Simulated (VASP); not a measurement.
TaCo:

```xyz
2
Lattice="3.0684 0.0000 0.0000 0.0000 3.0684 0.0000 0.0000 0.0000 3.0684" Properties=species:S:1:pos:R:3 pbc="T T T"
Ta    0.0000    0.0000    0.0000
Co    1.5342    1.5342    1.5342
```

The cell comes from a database or a generator and needn't be the stable form of this composition.

| Quantity | Value |
| --- | --- |
| Program | VASP 6.6.1 |
| Task | relaxation of cell and atoms |
| Functional | PBEsol |
| Potentials or basis | VASP PAW PBE potentials, release 64 (Ta_pv, Co) |
| Cutoff | 600 eV |
| k mesh | 8 × 8 × 8 |
| Occupations | fermi-dirac, width 0.05 eV |
| Spin | collinear spin, ferromagnetic start |
| Starting moments | [0.0, 2.0] μB |

At the start: pressure -10.8 GPa; volume 14.44 Å³/atom.

Q: How do energy, volume and symmetry change on relaxing?

A: Over 4 steps the energy falls by 17.7 meV/atom and the volume is 13.84 Å³/atom (-4.2 %); space group Pm-3m (No. 221, to 0.05 Å); moment 0.71 μB per cell.

Step by step:
```
step  energy change (eV)  largest force (eV/Å)  pressure (GPa)  volume (Å³)
   1              0.0000                0.0000          -10.79        28.89
   2              0.1964                0.0000           30.48        25.01
   3             -0.0353                0.0000           -0.36        27.72
   4             -0.0354                0.0000           -0.02        27.68
```

Final structure:
```
Ta Co
1.0
     3.02496    0.00000    0.00000
     0.00000    3.02496    0.00000
     0.00000    0.00000    3.02496
Ta Co
1 1
Direct
  0.00000 0.00000 0.00000
  0.50000 0.50000 0.50000
```

Caveat: the PAW data sets were made with another functional, which shifts forces and pressure a little.

The PBEsol cell relaxation behind this (2 atoms in its input) took 2.7 min of wall time on one MPI rank of Intel Xeon 6975P-C (Granite Rapids). The command was `mpirun -np 1 vasp_std > vasp.out`. The host was shared with other jobs.
